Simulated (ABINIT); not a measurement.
HgS:

```
Hg S
1.0
     0.00000    2.92585    2.92585
     2.92585    0.00000    2.92585
     2.92585    2.92585    0.00000
Hg S
1 1
Direct
  0.00000 0.00000 0.00000
  0.75000 0.75000 0.75000
```

Measurements of this composition are mostly on another form, of space group No. 152.

Base run:

* Program: ABINIT 10.8.3 (patched build)
* Functional: SOGGA
* Potentials or basis: JTH PAW PBE v2.0
* Cutoff: 544 eV
* k mesh: 8 × 8 × 8
* Occupations: fermi-dirac, width 0.05 eV
* Spin: no spin polarisation

Its results: band gap on the k mesh none (metal or under the smearing width); pressure 0.1 GPa.

Question: After a change of settings the same cell gave: band gap on the k mesh none (metal or under the smearing width); pressure 0.9 GPa. Which change was it?
A. functional from SOGGA to LDA-Teter; potentials or basis from JTH PAW PBE v2.0 to PseudoDojo NC SR LDA v0.4.1 standard; cutoff from 544 eV to 816 eV; valence electrons from 18 to 26
B. functional from SOGGA to BLYP; potentials or basis from JTH PAW PBE v2.0 to PseudoDojo NC SR PBE v0.4.1 standard; cutoff from 544 eV to 898 eV; valence electrons from 18 to 26
C. functional from SOGGA to LDA-PZ; potentials or basis from JTH PAW PBE v2.0 to PseudoDojo NC SR LDA v0.4.1 standard; cutoff from 544 eV to 816 eV; valence electrons from 18 to 26
D. functional from SOGGA to PBEsol; k mesh from 8 × 8 × 8 to 10 × 10 × 10

Answer: D.

Caveats: the PAW data sets were made with another functional, which shifts forces and pressure a little; spin-orbit coupling is left out, which moves the levels of the heavy elements (some runs).

Runs at the PBE level aren't shown here.

Cost: 9 timed runs behind this (inputs of 2 atoms) took 88 s to 4.6 min of wall time each (median 2.8 min), on one thread of Arm Neoverse V1. For example: PBEsol single point, 88 s; SOGGA band structure, 1.8 min; RPBE band structure, 1.9 min; LDA-Teter band structure, 3.5 min; BLYP band structure, 3.6 min; PBEsol band structure, 4.6 min. Launch command: `abinit run.abi > log 2>&1`. The times give a sense of scale, and aren't a controlled comparison. The hosts were shared with other jobs.
